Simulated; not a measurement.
Sb

```yaml
crystal:
  lattice:
    - [3.35453, 0.00000, 0.00000]
    - [-1.67727, 2.90511, 0.00000]
    - [0.00000, 0.00000, 5.47016]
  atoms:
    - { symbol: Sb, position: [0.33333, 0.66667, 0.25000] }
    - { symbol: Sb, position: [0.66667, 0.33333, 0.75000] }
```

Atom numbers follow the list: Sb1, Sb2.

Structure from Materials Project entry mp-80 (possibly hypothetical), not relaxed further.

Spin–orbit coupling is left out, though it moves levels of the heavy atoms by tenths of an eV or more.

Level of theory: DFT, r2SCAN, all-electron LAPW, scalar-relativistic.

Settings: a Γ-centred 13×13×7 k mesh, Fermi–Dirac smearing of 0.05 eV, basis error target 0.25 meV/atom, no spin polarisation.

```yaml
Pressure_at_this_cell: 9.1 kbar
Volume_per_atom: 26.65 Å³
```

(1) Stress xx, yy, zz (compression positive): what does the calculation give?

(2) Predict this quantity. Density of states at the Fermi level (0.2 eV bin).

(3) Band gap: what does the calculation give?

Answers

(1) 1.47, 1.47, -0.21 GPa.

(2) 1.34 states/eV per cell.

(3) none: bands cross the Fermi level, a metal.

The run behind this (2 atoms in its input) took 25 s of wall time on one thread of Intel Xeon Platinum 8488C (Sapphire Rapids), with a peak memory of 0.57 GiB. The host was shared, so the time is rough. The program was a development build.
